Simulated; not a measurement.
## Notes on BiB₃O₆

```
B Bi O
1.0
     3.54943    2.49049    0.00000
     3.54943   -2.49049    0.00000
     1.74810    0.00000   -6.25256
B Bi O
3 1 6
Direct
  0.70900 0.29100 0.50000
  0.30800 0.19600 0.30600
  0.80400 0.69200 0.69400
  0.00000 0.00000 0.00000
  0.39500 0.31300 0.45100
  0.68700 0.60500 0.54900
  0.49800 0.08600 0.12400
  0.91400 0.50200 0.87600
  0.79300 0.02300 0.68400
  0.97700 0.20700 0.31600
```

The numbers come from plane-wave PAW DFT: PBE, no spin polarisation, 420 eV, 6×6×4 Γ-centred k points, gaussian occupations (width 0.094 eV). Nothing was relaxed.

**Charges.** Bader charges in e: Bi +2.00, B +2.35 to +2.39, O -1.59 to -1.43. In the mean B gives up most and O takes most.
**Stress.** The pressure is 7.9 GPa (compression positive), so with the atoms held at these fractions the cell would first expand; the forces are large, so a full relaxation may end otherwise.
**Formation energy.** -2.12 eV an atom against the elements' usual phases (free molecules for gases, crystals otherwise, with no correction for O₂ or N₂), so it is bound against them; other compounds may still compete. Relaxing would lower it.
**Electronic structure.** The gap is 4.07 eV, indirect (the least direct gap found is 4.57 eV).
**Band edges.** Within 0.7 eV of the edges, the states project mainly on O p (90 %) below the gap and on Bi p (66 %) and O p (14 %) above it.

Origin: a database entry at a rescaled volume. Caveats: no spin-orbit coupling, which can shift this gap by tenths of an eV.

Timing: the run behind this (10 atoms in its input) needed 2 min of wall time on one thread (processor not recorded). Launch command: `dft run input.yaml --threads 1 --pin off --max-ram 2560MiB --backend cpu --events-out ev --progress --plain --runs-dir out`. The program was a development build.
